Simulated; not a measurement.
## Ga$_{2}$AsP (R3m), random displacements

These are results of an electronic-structure code, DFT PBEsol, scalar-relativistic, plane waves, PAW, not measurements. The runs took a 420 eV cutoff, a Γ-centred 12×12×12 mesh and Gaussian smearing (0.05 eV). No spin polarisation. Energies are free energies at this smearing, counted from the undisturbed cell; pressure is positive in compression.

Zero of the scan (as given, not relaxed at this level, and it needn't be the usual structure):

```
Ga P As
1.0
     1.96511    1.13456    6.41726
    -1.96511    1.13456    6.41726
     0.00000   -2.26911    6.41726
Ga P As
2 1 1
Direct
  0.99756 0.99756 0.99756
  0.50249 0.50249 0.50249
  0.62502 0.62502 0.62502
  0.12493 0.12493 0.12493
```

The atoms are displaced (Å, in the unstrained cell):

```
atom ux uy uz
 Ga1  -0.252  -0.356   0.149
 Ga2  -0.106   0.038   0.200
  P3   0.072  -0.313   0.016
 As4   0.285   0.631  -0.365
```

Strain (Voigt, engineering shear): (-0.0033, -0.0007, -0.0001, -0.0023, 0.0108, 0.0020).

Question: What are the energy change, the stress and the forces?

Answer: ΔE = 558.3 meV/atom; stress (xx, yy, zz, yz, xz, xy; compression positive) (0.56, 1.20, 10.90, 7.45, 2.14, -2.29) GPa.
```csv
atom,Fx (eV/Å),Fy,Fz
Ga1,1.33,-1.33,-1.22
Ga2,-0.69,2.36,-1.12
P3,-1.84,0.94,0.52
As4,1.21,-1.96,1.83
```

Cost: 1 run of about 1.8 core-minutes, on Intel Xeon 6975P-C (Granite Rapids) (shared hosts).